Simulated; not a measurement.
**Band structure of In2Pt**

```xyz
3
Lattice="0.0000 3.1820 3.1820 3.1820 0.0000 3.1820 3.1820 3.1820 0.0000" Properties=species:S:1:pos:R:3 pbc="T T T"
In    1.5910    1.5910    1.5910
In    4.7730    4.7730    4.7730
Pt    0.0000    0.0000    0.0000
```

Atom numbers follow the list: In1, In2, Pt3.

The geometry is COD entry 9009697, unchecked; take it as a test cell.

Spin–orbit coupling is left out, though it moves levels of the heavy atoms by tenths of an eV or more.

Computed with DFT, PBE, all-electron LAPW, scalar-relativistic.

The runs use a Γ-centred 11×11×11 k mesh, Fermi–Dirac smearing of 0.03 eV, basis error target 1 meV/atom, no spin polarisation.

Points in fractions of the reciprocal vectors of this cell: Γ (0, 0, 0), X (0.5, 0, 0.5), U (0.625, 0.25, 0.625), K (0.375, 0.375, 0.75), L (0.5, 0.5, 0.5), W (0.5, 0.25, 0.75). The path joins them by straight lines in the order Γ–X–U–K–Γ–L–W–X; legs that retrace an earlier one aren't tabulated. Energies are in eV from the Fermi level.

Metal or insulator at this level of theory?

No gap opens: metallic or semimetallic.

Tabulate bands 38 to 45, counted from the lowest band of the run, along the path.


```csv
k (1/Å),point,band 38,band 39,band 40,band 41,band 42,band 43,band 44,band 45
0.00,Γ,-4.20,-2.83,-2.83,1.10,4.50,4.50,4.50,4.81
0.25,,-4.12,-2.94,-2.83,1.25,2.55,2.55,2.86,4.97
0.49,,-3.86,-3.27,-2.84,0.18,0.69,0.69,1.45,4.06
0.74,,-3.41,-3.41,-2.85,-1.92,-0.78,-0.78,1.58,3.69
0.99,X,-3.03,-3.03,-2.86,-2.53,-1.51,-1.51,1.61,3.60
1.07,,-3.04,-3.00,-2.89,-2.63,-1.56,-1.43,1.74,3.71
1.16,,-3.06,-2.97,-2.92,-2.91,-1.66,-1.22,2.02,4.06
1.25,,-3.23,-3.09,-3.05,-2.79,-1.77,-0.91,2.30,4.69
1.34,U,-3.48,-3.15,-3.13,-2.60,-1.89,-0.52,2.51,5.52
1.49,,-3.76,-3.19,-2.98,-2.54,-1.95,-0.53,3.15,6.08
1.64,,-4.15,-3.20,-2.85,-2.58,-1.98,-0.62,4.35,4.71
1.79,,-3.76,-3.19,-2.98,-2.54,-1.95,-0.53,3.15,6.08
1.94,K,-3.48,-3.15,-3.13,-2.60,-1.89,-0.52,2.51,5.52
2.20,,-3.39,-3.21,-3.18,-2.16,-1.69,0.92,3.07,5.63
2.46,,-3.74,-3.09,-2.83,-0.81,-0.33,2.62,3.87,3.93
2.73,,-4.06,-2.91,-2.85,1.00,1.81,3.11,4.20,4.65
2.99,Γ,-4.20,-2.83,-2.83,1.10,4.50,4.50,4.50,4.81
3.20,,-4.12,-2.87,-2.87,1.01,2.53,3.57,3.57,5.29
3.42,,-3.94,-2.92,-2.92,-0.69,2.49,2.58,2.58,4.62
3.63,,-3.81,-2.88,-2.88,-2.35,1.82,1.82,2.97,3.95
3.84,L,-3.78,-2.99,-2.82,-2.82,1.52,1.52,3.34,3.50
4.02,,-3.72,-3.07,-2.85,-2.80,0.46,1.12,3.25,4.16
4.19,,-3.62,-3.36,-2.86,-2.73,-0.96,0.21,3.64,4.49
4.37,,-4.15,-3.20,-2.85,-2.58,-1.98,-0.62,4.35,4.71
4.54,W,-4.21,-3.02,-2.75,-2.48,-2.48,-0.99,4.83,4.83
4.66,,-3.90,-3.02,-2.75,-2.71,-2.20,-1.04,3.61,5.32
4.79,,-3.39,-3.02,-2.88,-2.74,-1.90,-1.17,2.60,4.41
4.91,,-3.03,-2.99,-2.96,-2.67,-1.63,-1.37,1.88,3.81
5.03,X,-3.03,-3.03,-2.86,-2.53,-1.51,-1.51,1.61,3.60
```

The run behind this (3 atoms in its input) needed 63 s of wall time on one thread (processor not recorded). The program was a development build.
